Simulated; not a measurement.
# Mg3ZnO4: the cost of one run

Method: DFT PBE, scalar-relativistic, plane waves, PAW.

## (1) The structure to begin with

Symmetry: R-3m, No. 166, trigonal system. Conventional cell: a = 3.026 Å, b = 3.026 Å, c = 29.568 Å, α = 90.00°, β = 90.00°, γ = 120.00°. Mg (site symmetry 3m) has 6 O at 2.12 to 2.14 Å as nearest neighbours. Around Mg (site symmetry -3m) lie 6 O at 2.14 Å. Around Zn (site symmetry -3m) lie 6 O at 2.16 Å. Around O (site symmetry 3m) lie 6 Mg at 2.14 Å. Around O (site symmetry 3m) lie 3 Mg at 2.12 Å and 3 Zn at 2.16 Å.

As a file:

```cif
data_structure
_symmetry_space_group_name_H-M 'R-3m:H'
_symmetry_Int_Tables_number 166
_cell_length_a 3.0256
_cell_length_b 3.0256
_cell_length_c 29.5685
_cell_angle_alpha 90.000
_cell_angle_beta 90.000
_cell_angle_gamma 120.000
_cell_volume 234.41
loop_
_atom_site_label
_atom_site_type_symbol
_atom_site_symmetry_multiplicity
_atom_site_Wyckoff_symbol
_atom_site_fract_x
_atom_site_fract_y
_atom_site_fract_z
_atom_site_occupancy
Mg1 Mg 6 c 0.00000 0.00000 0.75022 1
Mg2 Mg 3 b 0.66667 0.33333 0.83333 1
Zn1 Zn 3 a 0.00000 0.00000 0.00000 1
O1 O 6 c 0.00000 0.00000 0.87493 1
O2 O 6 c 0.66667 0.33333 0.95682 1
```

Source of the structure: the Materials Project (structure only).

(A quick probe on a coarse mesh, which set the mesh and smearing, is not shown.)

## (3) The relaxation

The input, input.yaml:

```yaml
crystal:
  lattice:
    - [1.5127971401, 0.8734138361, 9.8561544949]
    - [-1.5127971401, 0.8734138361, 9.8561544949]
    - [0.0, -1.7468276722, 9.8561544949]
  atoms:
    - { symbol: Mg, position: [0.750222, 0.750222, 0.750222] }
    - { symbol: Mg, position: [0.5, 0.5, 0.5] }
    - { symbol: Mg, position: [0.249778, 0.249778, 0.249778] }
    - { symbol: Zn, position: [0.0, 0.0, 0.0] }
    - { symbol: O, position: [0.874929, 0.874929, 0.874929] }
    - { symbol: O, position: [0.623483, 0.623483, 0.623483] }
    - { symbol: O, position: [0.376517, 0.376517, 0.376517] }
    - { symbol: O, position: [0.125071, 0.125071, 0.125071] }
basis:
  ecutwfc: 420
kpoints:
  mp_grid: { grid: [12, 12, 12] }
hamiltonian:
  xc: pbe
scf:
  occupations: { method: gaussian, width: 0.02 }
output:
  forces: true
  stress: true
  eigenvalues: true
  write_density: true
  write_potential: true
  elf: true
  volumetric_format: npy
relax:
  adjacent_minimum: "off"
  f_tol: 0.005
  max_steps: 80
  cell: { stress_tol: 0.05 }
```

Command:

```console
dft run input.yaml --threads 2 --pin off --max-ram 5120MiB --backend cpu --events-out ev --progress --plain --runs-dir out
```

**Question.** How long does this run take on 2 threads of Intel Xeon 6975P-C (Granite Rapids), shared host, and how much memory does it need?

About 42 s, with a peak of 0.77 GiB.
